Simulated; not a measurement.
The system is GaNi.

```
Ga Ni
1.0
     2.88600    0.00000    0.00000
     0.00000    2.88600    0.00000
     0.00000    0.00000    2.88600
Ga Ni
1 1
Direct
  0.00000 0.00000 0.00000
  0.50000 0.50000 0.50000
```

```yaml
Program: an electronic-structure code
Task: single point
Functional: PBE
Potentials_or_basis: all-electron LAPW, scalar-relativistic
Cutoff: 307 eV (chosen from the basis error)
Basis_error_allowed: 0.001 eV/atom
k_mesh: 9 × 9 × 9
Occupations: fermi-dirac, width 0.05 eV
Spin: collinear spin, ferromagnetic start
Starting_moments: "[0.0, 1.0] μB"
```

On this cell: pressure 5.6 GPa; largest force zero by symmetry; net moment 0.00 μB per cell; band gap on the k mesh none (metal or under the smearing width).

The same run follows on a disturbed copy (atoms moved at random, drawn with an rms of 0.05 Å):

```
CELL_PARAMETERS angstrom
2.88600 0.00000 0.00000
0.00000 2.88600 0.00000
0.00000 0.00000 2.88600
ATOMIC_POSITIONS crystal
Ga 0.99218 0.00288 0.00047
Ni 0.51517 0.50223 0.50750
```

Question: What does the disturbed cell give?

Answer: The energy (extrapolated to zero smearing) moves by +6.6 meV/atom; pressure 6.0 GPa; largest force 0.378 eV/Å; net moment 0.00 μB per cell; band gap on the k mesh none (metal or under the smearing width).

Forces in eV/Å, atoms in the order of the input:
```
Ga   0.360 -0.011  0.112
Ni  -0.360  0.011 -0.112
```

Stress tensor (GPa, compression positive):
```
 5.79 -0.02  0.23
-0.02  6.11 -0.01
 0.23 -0.01  6.08
```

Caveats: the starting moments weren't kept.

Time and hardware: of two timed runs behind this (PBE single point; inputs of 2 atoms), the shorter took 26 s of wall time and the longer 5.8 min, on 2 threads of Intel Xeon at 2.5 GHz (Skylake/Cascade Lake). Launch command: `dft run input.yaml --threads 2 --pin off --max-ram 6144MiB --backend cpu --events-out ev --progress --plain --runs-dir out`. The hosts were shared, and the program was a development build.
